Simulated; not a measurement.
## A run on FeCo3 that went wrong

Intended: FeCo3, PBEsol, plane waves and PAW. The input:

```yaml
crystal:
  lattice:
    - [2.46601, 0.0, 0.0]
    - [0.0, 2.46601, 0.0]
    - [0.0, 0.0, 7.063459]
  atoms:
    - { symbol: Fe, position: [0.0, 0.0, 0.0] }
    - { symbol: Co, position: [0.5, 0.5, 0.745404] }
    - { symbol: Co, position: [0.0, 0.0, 0.5] }
    - { symbol: Co, position: [0.5, 0.5, 0.254596] }
basis:
  ecutwfc: 420
kpoints:
  mp_grid: { grid: [16, 16, 6] }
hamiltonian:
  xc: pbesol
scf:
  occupations: { method: gaussian, width: 0.1 }
  max_iter: 100
output:
  forces: true
  stress: true
  eigenvalues: true
magnetization:
  spin_polarized: true
  initial_magnetization: 7.0
  spin_locking: { lock_magnetization: hard }
```

Command:

```bash
dft run input.yaml --threads 1 --pin off --max-ram 2560MiB --backend cpu --events-out ev --progress --plain --runs-dir out
```

Output, shortened (HF is the Harris–Foulkes energy, dr2 the density residual in eV):

```text
k-points: 180 of 1536
PAW frozen core: Fe, regenerated for the run's functional, and the local potential with it (the file was generated under x = pbe(κ = 0.804, μ = 0.2195), c = pbe(β = 0.0667))
PAW frozen core: Co, regenerated for the run's functional, and the local potential with it (the file was generated under x = pbe(κ = 0.804, μ = 0.2195), c = pbe(β = 0.0667))
Initial density: superposition of atomic densities
Starting moments: Σ|m| = 7 μB on 4 of 4 sites
SCF iter   1: HF=-19727.329806 eV  Δρ=1.18e-1 (↑4.65e-2 ↓1.18e-1) dr2=6.47e0  dr2_m=6.58e-1  M=7.000 μB ∫|m|=7.160 μB
spin=Collinear: Kerker preconditioning applied to the charge; magnetization (m = ρ↑ − ρ↓) channel mixes plain (no charge-response kernel on spin).
SCF iter   2: HF=-19725.087506 eV  Δρ=5.55e-2 (↑2.13e-2 ↓5.55e-2) dr2=5.62e-1  dr2_m=5.26e-1  M=7.000 μB ∫|m|=7.244 μB
SCF iter   3: HF=-19726.298044 eV  Δρ=2.90e-2 (↑2.90e-2 ↓2.47e-2) dr2=3.31e-2  dr2_m=2.63e-1  M=7.000 μB ∫|m|=7.336 μB
SCF iter   4: HF=-19727.623597 eV  Δρ=2.02e-2 (↑2.02e-2 ↓1.97e-2) dr2=3.54e-1  dr2_m=3.06e-2  M=7.000 μB ∫|m|=7.443 μB
   ...
SCF iter  13: HF=-19727.680979 eV  Δρ=1.28e-5 (↑3.98e-6 ↓1.28e-5) dr2=7.97e-8  dr2_m=1.14e-8  M=7.000 μB ∫|m|=7.481 μB
SCF iter  14: HF=-19727.680979 eV  Δρ=9.69e-6 (↑6.38e-6 ↓9.69e-6) dr2=8.31e-8  dr2_m=2.62e-9  M=7.000 μB ∫|m|=7.481 μB
SCF iter  15: F=-19727.680979 eV  HF=-19727.680979 eV  Δρ=1.93e-6 (↑1.73e-6 ↓1.93e-6) dr2=4.72e-9  dr2_m=1.57e-10  M=7.000 μB ∫|m|=7.481 μB
SCF 1 converged in 15 iterations: F = -19727.680979 eV  dr2 = 4.72e-9
SCF converged after 15 iterations
Stability checked in part: among states of this total moment the steps that led to this state did not find it unstable. No probe was made; neither looks for a lower state of another moment (fixed_total_moment; see scf.lower_state_search)
Magnetization: 7.0000 μB (37.0000 up, 30.0000 down)
Absolute magnetization: 7.4823 μB (∫|ρ↑−ρ↓|, with the PAW one-centre terms)
Per-site moments (μB) at R_I (Å): [(2.3227, 1.0172), (1.6045, 1.0142), (1.6745, 1.0142), (1.6045, 1.0142)]
Free energy (F): -19727.680979 eV
E sigma→0 (E₀):  -19727.669083 eV
Entropy (-TS):   -0.023793 eV (-5.948 meV/atom)
Fermi energy:    18.978011 (↑ 18.904468, ↓ 19.051554) eV
--- Forces (eV/Å), atoms counted from 1 ---
  atom   1  Fe    -0.00000000     0.00000000     0.00000000
  atom   2  Co     0.00000000     0.00000000    -0.11884806
  atom   3  Co    -0.00000000     0.00000000     0.00000000
  atom   4  Co     0.00000000     0.00000000     0.11884806
--- Stress (GPa, compression-positive) ---
       -3.855013       0.000000       0.000000
        0.000000      -3.855013       0.000000
        0.000000       0.000000      -4.146371
  P = ⅓ Tr σ = -3.9521 GPa (-39.521 kbar)
```

Problem. The run finished without an error. What is wrong all the same?

Solution. The fault is a total moment locked at a wrong value. The lock holds the cell at a moment that isn't its own. The cure is the lock released.

Fix (which also takes the iteration limit of the reference run):

```diff
 crystal:
   atoms:
-    - { symbol: Fe, position: [0.0, 0.0, 0.0] }
-    - { symbol: Co, position: [0.5, 0.5, 0.745404] }
-    - { symbol: Co, position: [0.0, 0.0, 0.5] }
-    - { symbol: Co, position: [0.5, 0.5, 0.254596] }
+    - { symbol: Fe, position: [0.0, 0.0, 0.0], spin: 2.76 }
+    - { symbol: Co, position: [0.5, 0.5, 0.745404], spin: 1.86 }
+    - { symbol: Co, position: [0.0, 0.0, 0.5], spin: 1.91 }
+    - { symbol: Co, position: [0.5, 0.5, 0.254596], spin: 1.86 }
 scf:
-  max_iter: 100
 magnetization:
-  initial_magnetization: 7.0
-  spin_locking: { lock_magnetization: hard }
```

Result of the mended run: a pressure of -2.63 GPa, a largest force of 0.162 eV/Å, no gap, site moments (μB) Fe +2.43, Co +1.66 (×2), Co +1.73. The faulty run's energy lay 3.03 meV per atom higher.

The mended run took 39 s on 1 thread of Intel(R) Xeon(R) 6975P-C (Granite Rapids), on a shared host, peak memory 0.88 GiB.